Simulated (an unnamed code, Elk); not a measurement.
# InSb: Fourier components of the all-electron density

```yaml
crystal:
  lattice:
    - [5.35700, 0.00000, 0.00000]
    - [0.00000, 5.71200, 0.00000]
    - [0.00000, 0.00000, 3.06300]
  atoms:
    - { symbol: In, position: [0.00000, 0.00000, 0.00000] }
    - { symbol: In, position: [0.50000, 0.50000, 0.00000] }
    - { symbol: Sb, position: [0.50000, 0.00000, 0.83500] }
    - { symbol: Sb, position: [0.00000, 0.50000, 0.16500] }
```

Atoms are numbered in the order listed.

The geometry is COD entry 1525500, unchecked; take it as a test cell.

No spin–orbit coupling, which matters for the heavy atoms here.

Method: DFT, PBE, all-electron APW+lo, Dirac cores, scalar-relativistic bands in Elk 11.2.3 with local patches.

The runs use a Γ-centred 6×5×9 k mesh, Fermi–Dirac smearing of 0.0272 eV, R·Kmax = 8 on the mean sphere radius, lmax = 10, no spin polarisation; the unnamed code's LAPW agrees with Elk's plain run of this crystal in finding no gap (where the two part, Elk's levels and gaps are left out).

|F| is in electrons for the cell listed above (4 atoms), for atoms at rest (no thermal factor, no anomalous dispersion); h k l refer to that cell's reciprocal vectors, one member of each set of equal d and |F|.

```tsv
h k l	count	d (Å)	sin θ/λ (1/Å)	F modulus (e)
0 1 0	2	5.7120	0.088	?
1 0 0	2	5.3570	0.093	0.00
1 1 0	4	3.9074	0.128	3.21
0 0 1	2	3.0630	0.163	127.69
0 2 0	2	2.8560	0.175	?
0 1 1	4	2.6994	0.185	72.10
2 0 0	2	2.6785	0.187	164.22
1 0 1	4	2.6590	0.188	71.82
1 2 0	4	2.5202	0.198	?
2 -1 0	4	2.4251	0.206	0.00
1 1 -1	8	2.4106	0.207	37.00
0 2 -1	4	2.0888	0.239	113.88
```

(1) Fill in the row 0 1 0.

(2) Fill in the row 1 2 0.

(3) Fill in the row 0 2 0.

(4) What is F(000)?

Results:

(1) |F| = 0.00 e.

(2) |F| = 0.00 e.

(3) |F| = 167.10 e.

(4) The number of electrons in the cell, 200.

Wall-clock times with 4 atoms in the input: unnamed code, 2.7 min on one thread (processor not recorded). Some hosts were shared, so the times are rough. The unnamed code was a development build.
